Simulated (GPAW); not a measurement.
A run of GPAW 26.7.0:

The input run.py:

```python
from ase.dft.bandgap import bandgap
from ase.io import read, write
from ase.units import GPa
from gpaw import GPAW, PW

atoms = read('LiO.xyz')

calc = GPAW(mode=PW(800),
            xc='PBE',
            kpts={'size': (10, 10, 10), 'gamma': True},
            occupations={'name': 'fermi-dirac', 'width': 0.05},
            nbands=11,
            convergence={'density': 1e-05, 'energy': 1e-05},
            maxiter=150,
            txt='gpaw.txt')
atoms.calc = calc
energy = atoms.get_potential_energy()
forces = atoms.get_forces()
stress = atoms.get_stress()
calc.write('gs.gpw')
write('result.traj', atoms)
print(f'Energy: {energy:.6f} eV')
print('Forces (eV/A):')
print(forces.round(4))
print('Stress (GPa):', (stress / GPa).round(3))
print('Fermi level:', round(calc.get_fermi_level(), 4), 'eV')
print(f'Gap: {bandgap(calc)[0]:.4f} eV, direct: {bandgap(calc, direct=True)[0]:.4f} eV')
```

The input LiO.xyz:

```xyz
2
Lattice="2.5381210000 0.0000000000 0.0000000000 0.0000000000 2.5381210000 0.0000000000 0.0000000000 0.0000000000 2.5381210000" Properties=species:S:1:pos:R:3 pbc="T T T"
O     -0.0139165174      0.0230410624     -0.0007411313
Li     1.2200595360      1.2522023003      1.2749362501
```

Potentials or basis: GPAW PAW data sets (gpaw-data 1.2.1), pw.

Run with:

```bash
$ OMP_NUM_THREADS=1 python run.py
```

Hardware: 1 thread of Arm Neoverse V1 (shared host).

**Question.** How long does it take, and how much memory?

**Answer.** Wall time 87 s on 1 thread of Arm Neoverse V1, with other jobs on the host, peak memory 0.28 GiB. Counts: scf iterations 9, plane waves 862, bands 11, k points 504.
